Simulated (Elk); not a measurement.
An Elk run on Au with settings drawn from a wide range, so not all are converged; totals and levels move with the basis, and no second program has checked them. Method: DFT, PBE, all-electron APW+lo, Dirac cores, scalar-relativistic bands in Elk 11.2.3 with local patches. Elk's input is in atomic units.

Command: `OMP_NUM_THREADS=1 elk` The run took about 110 s on 1 thread of a shared machine.

```
tasks
  0
  110
  115
  10

xctype
  20

rgkmax
  5.5

gmaxvr
  16

lmaxapw
  8

lmaxo
  8

lmaxi
  2

nrmtscf
  2.5

nempty
  6

epspot
  1e-06

epsengy
  1e-05

maxscl
  60

swidth
  0.008

stype
  3

lradstp
  2

mixtype
  3

hmaxvr
  6

tforce
  .false.

sppath
  './'

avec
  2.63094449616 -4.76473495649 0.00000000000
  2.63094449616 4.76473495649 0.00000000000
  0.00000000000 0.00000000000 9.12177903756

atoms
  1
  'Au.in'
  2
  0.665327970000 0.334672030000 0.750000000000   0.000 0.000 0.000
  0.334672030000 0.665327970000 0.250000000000   0.000 0.000 0.000

ngridk
  9 9 5

wplot
  120 100 1
  -0.55 0.3
```

Muffin-tin radii in the species files: Au 2.21 bohr.

Structure from Materials Project entry mp-1008634 (possibly hypothetical), not relaxed further. The listed cell was then made from it by scaling, straining or moving an atom.

No spin–orbit coupling, which matters for the heavy atoms here.

Task: What does the run give?

Result: It converged; total energy -38095.3814 Ha, charge error 0.0043 e; sphere charges Au1 76.24, Au2 76.24 e; gap none; Au1 core levels 1s 80655.8, 2s 14217.9, 2p1/2 13631.9, 2p3/2 11795.9, 3s 3354.0, 3p1/2 3091.1, 3p3/2 2685.9, 3d3/2 2250.3, 3d5/2 2163.2, 4s 726.4, 4p1/2 614.3, 4p3/2 517.1, 4d3/2 334.0, 4d5/2 315.9, 5s 106.0 eV below the Fermi level; 18 SCF iterations.
